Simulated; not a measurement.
All-electron card of AlPt

```
CELL_PARAMETERS angstrom
3.09155 0.00000 0.00000
0.00000 3.09155 0.00000
0.00000 0.00000 3.09155
ATOMIC_POSITIONS crystal
Al 0.00000 0.00000 0.00000
Pt 0.50000 0.50000 0.50000
```

Atoms are numbered in the order listed.

Structure from Materials Project entry mp-10903 (possibly hypothetical), not relaxed further.

Spin polarisation is left out, and whether a magnetic state lies lower isn't shown here.

Spin–orbit coupling is left out, though it moves levels of the heavy atoms by tenths of an eV or more.

Methods: DFT, r2SCAN, all-electron LAPW, scalar-relativistic; DFT, r2SCAN, PAW with the program's default frozen-core files, scalar-relativistic.

For LAPW: a Γ-centred 11×11×11 k mesh, Fermi–Dirac smearing of 0.03 eV, basis error target 1 meV/atom, no spin polarisation. PAW takes a cutoff of 500 eV at this cell (files made with PBE, cores remade for this functional). The runs share mesh, smearing and spin set-up. Values come from LAPW unless marked.

```json
{
  "Bader charges (from the PAW run)": "Al1 +2.13, Pt2 -2.13 e",
  "Volume per atom": "99.7 bohr³"
}
```

(1) Band gap: what does the calculation give?

(2) Density of states at the Fermi level (0.2 eV bin): what does the calculation give?

(3) Predict this quantity. Pressure at this cell.

(4) Give the computed value. Löwdin charges (with 0.13 e of the cell spilling out of the atomic basis, so their sizes and signs hang on that basis).

## Answers

(1) none: with an odd electron count and no spin polarisation the bands can't all be full, a metal in this set-up (spin order or a larger cell could open a gap).

(2) 0.68 states/eV per cell.

(3) -46.0 kbar.

(4) Al1 -0.15, Pt2 0.28 e.

Of two timed runs behind this (inputs of 2 atoms), the shorter took 19 s of wall time and the longer 29 s, on one thread (processor not recorded). The program was a development build.
